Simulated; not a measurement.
# ZrO2 (Fm-3m): further runs, part 2 of 2

### 3 Relaxation of cell and atoms, BLYP

The input, input.yaml:

```yaml
crystal:
  lattice:
    - [0.0, 2.5450727058, 2.5450727058]
    - [2.5450727058, 0.0, 2.5450727058]
    - [2.5450727058, 2.5450727058, 0.0]
  atoms:
    - { symbol: Zr, position: [0.0, 0.0, 0.0] }
    - { symbol: O, position: [0.75, 0.75, 0.75] }
    - { symbol: O, position: [0.25, 0.25, 0.25] }
hamiltonian:
  xc: blyp
  pseudopotentials: { kind: paw }
kpoints:
  mp_grid: { grid: [9, 9, 9] }
scf:
  occupations: { method: fermi_dirac, width: 0.05 }
output:
  forces: true
  stress: true
  write_density: true
  write_potential: true
  elf: true
  volumetric_format: npy
relax:
  f_tol: 0.01
  max_steps: 40
  cell: { stress_tol: 0.05 }
```

Potentials or basis: built-in PAW.

Run with:

```console
dft run input.yaml --threads 2 --pin off --max-ram 5120MiB --backend cpu --events-out ev --progress --plain --runs-dir out
```

Output:

```text
Warning: RAYON_NUM_THREADS=2 ignored (pool sized by the plan → 2); use --threads N
Engine: dft, aarch64-unknown-linux-gnu
Pseudopotentials: kind: paw
Pseudopotential: Zr, paw, valence charge 12, recommended cutoff 420 eV (normal), Zr.paw
Pseudopotential: O, paw, valence charge 6, recommended cutoff 420 eV (normal), O.paw
Functional definition: BLYP
  parameter beta = 0.0042
  parameter a = 0.04918
  parameter b = 0.132
  parameter c = 0.2533
  parameter d = 0.349
  exchange = b88_x(beta = beta)
  correlation = lyp_c(a = a, b = b, c = c, d = d)
Crystal: 3 atoms, lattice volume = 32.971 Å³
Basis set: ecut = 420 eV, 645 PW (Γ), exchange–correlation on 50×50×50 points (8 copies of the dense FFT grid, shifted against one another)
Bands: 16, of which v1, the nominal top of the filled ones, is band 12 counted from 1 (11 counted from 0)
Symmetry: 48 space group operations
Space group: Fm-3m (ITA 225), of the structure as read, at distance tolerance 3.2e-5 Å
k-points: 35 of 729
Non-local potential: Zr, projectors of the file, l = 0: 3, l = 1: 2, l = 2: 2, l = 3: 2
Non-local potential: O, projectors of the file, l = 0: 2, l = 1: 2, l = 2: 1
PAW form: soft (Blöchl's): semilocal exchange-correlation on the pseudo side does not see the compensation charge
PAW frozen core: Zr, regenerated for the run's functional, and the local potential with it (the file was generated under x = pbe(κ = 0.804, μ = 0.2195149727645171), c = pbe(β = 0.06672455060314922))
PAW frozen core: O, regenerated for the run's functional, and the local potential with it (the file was generated under x = pbe(κ = 0.804, μ = 0.2195149727645171), c = pbe(β = 0.06672455060314922))
[... 92 lines left out ...]
  E_xc         = -307.604938
  E_vxc        = -376.395440  (∫ρ·V_xc dr)
  E_paw        = -3290.004958  (= ΣΔE_a)
  E_vpaw       = -150.967396  (= ΣTr[D̂ρ^β])
  E_aug_tail   = 0.005018  (compensation charges beyond the density's cutoff)
  E_ewald      = -1811.725937
  E_core_change = 0.086407  (= ΣΔE_core)
  E_smearing   = -0.000000  (= −TS)
  E_closure    = -0.000000  (closes the sum)
  Σ components = -5340.711411   (vs F -5340.711411, Δ=0.00e0)
--- Forces (eV/Å), atoms counted from 1 ---
  atom   1  Zr    -0.00000000     0.00000000    -0.00000000
  atom   2  O      0.00000000    -0.00000000     0.00000000
  atom   3  O     -0.00000000     0.00000000     0.00000000
  max |Σ_I F_I| component: 4.77e-18 eV/Å
--- Stress (GPa, compression-positive) ---
        0.020803      -0.000000      -0.000000
       -0.000000       0.020803      -0.000000
        0.000000      -0.000000       0.020803
  P = ⅓ Tr σ = 0.0208 GPa (0.208 kbar)
--- Band table (eV; the first three rows and the last of 35) ---
  k-point 0: bands = ["-36.5958", "-14.3738", "-14.3738", "-14.3738", "-6.0994", "-3.7198", "6.8761", "6.8761", "6.8761", "11.2768", "11.2768", "11.2768", "15.0664", "15.0664", "18.3267", "20.5945"]
  k-point 1: bands = ["-36.5917", "-14.4431", "-14.3804", "-14.3804", "-5.9489", "-3.8323", "6.9876", "6.9876", "7.1806", "10.9933", "11.0696", "11.0696", "15.2711", "15.2711", "18.7081", "20.2134"]
  k-point 2: bands = ["-36.5810", "-14.6107", "-14.3972", "-14.3972", "-5.5890", "-4.0712", "7.2776", "7.2776", "7.9465", "10.3800", "10.6596", "10.6596", "15.6185", "15.6185", "18.6095", "20.0901"]
  k-point 34: bands = ["-36.5487", "-14.7833", "-14.6968", "-14.5082", "-4.5607", "-4.5023", "7.2076", "7.5758", "9.2663", "9.6584", "10.5728", "11.4600", "16.0045", "16.1418", "17.7118", "17.9145"]
--- Relaxed structure (5 steps of the walk, 5 accepted, 2 SCFs on fresh bases) ---
  F+E_penalty+E_count = -5340.71141076 eV   max|allowed force component| = 9.445e-18 eV/Å   (the final SCF, on the basis selected at the relaxed cell)
  cell:  # Å, volume = 34.4513 Å³
    - [6.544356936349229e-34, 2.5826088998569054, 2.5826088998569054]
    - [2.5826088998569054, -2.213290708387977e-34, 2.5826088998569054]
    - [2.5826088998569054, 2.5826088998569054, 1.3693812338406905e-34]
  atoms:
    - { symbol: Zr, position: [-6.359034924715059e-35, 4.582988370107444e-35, 5.616757492738506e-35] }
    - { symbol: O, position: [0.75, 0.75, 0.75] }
    - { symbol: O, position: [0.25, 0.25, 0.25] }
```

It took 4.7 s on 2 threads of Arm Neoverse V1, shared host; peak memory 0.32 GiB.

Results:

- Free energy: -5340.7114 eV
- Relaxed volume: 11.48 Å³/atom
- Relaxed cell: a = 3.652 Å, b = 3.652 Å, c = 3.652 Å, α = 60.00°, β = 60.00°, γ = 60.00°
- Space group after relaxing (to 0.05 Å): Fm-3m (No. 225)
- Energy gained by relaxing: 16.0 meV/atom
- Ionic steps: 7
- Pressure after relaxing: 0.0 GPa
- Band gap on the k mesh: 3.33 eV, indirect (least direct gap 3.79 eV)

The path:
```csv
step,energy change (eV),largest force (eV/Å),volume (Å³)
1,0.0000,0.0000,32.97
2,-0.0355,0.0000,34.68
3,-0.0388,0.0000,34.41
4,-0.0388,0.0000,34.39
5,-0.0481,0.0000,34.39
6,-0.0479,0.0000,34.45
7,-0.0480,0.0000,34.45
```

Final structure:
```
Zr O
1.0
     0.00000    2.58261    2.58261
     2.58261    0.00000    2.58261
     2.58261    2.58261    0.00000
Zr O
1 2
Direct
  0.00000 0.00000 0.00000
  0.75000 0.75000 0.75000
  0.25000 0.25000 0.25000
```

Levels at points of the mesh, in eV from the valence-band top:
```
           k point  band 9  band 10  band 11  band 12  band 13  band 14  band 15  band 16
(0.00, 0.00, 0.00)   -4.86    -0.46    -0.46    -0.46     3.33     3.33     6.59     8.86
```

Caveat: odd divisions of the mesh miss points on the zone boundary, where band edges often lie, so the gap on the mesh can be too wide; the plane-wave basis is chosen anew once the cell has moved, so the energies of steps on either side of that aren't comparable; the pressure holds a Pulay correction of +0.8 GPa for the finite cutoff; the PAW data sets come from PBE, with cores solved anew for the run's functional, which leaves a small shift of forces and pressure. BLYP gaps usually lie below the measured ones, often by a third to a half.
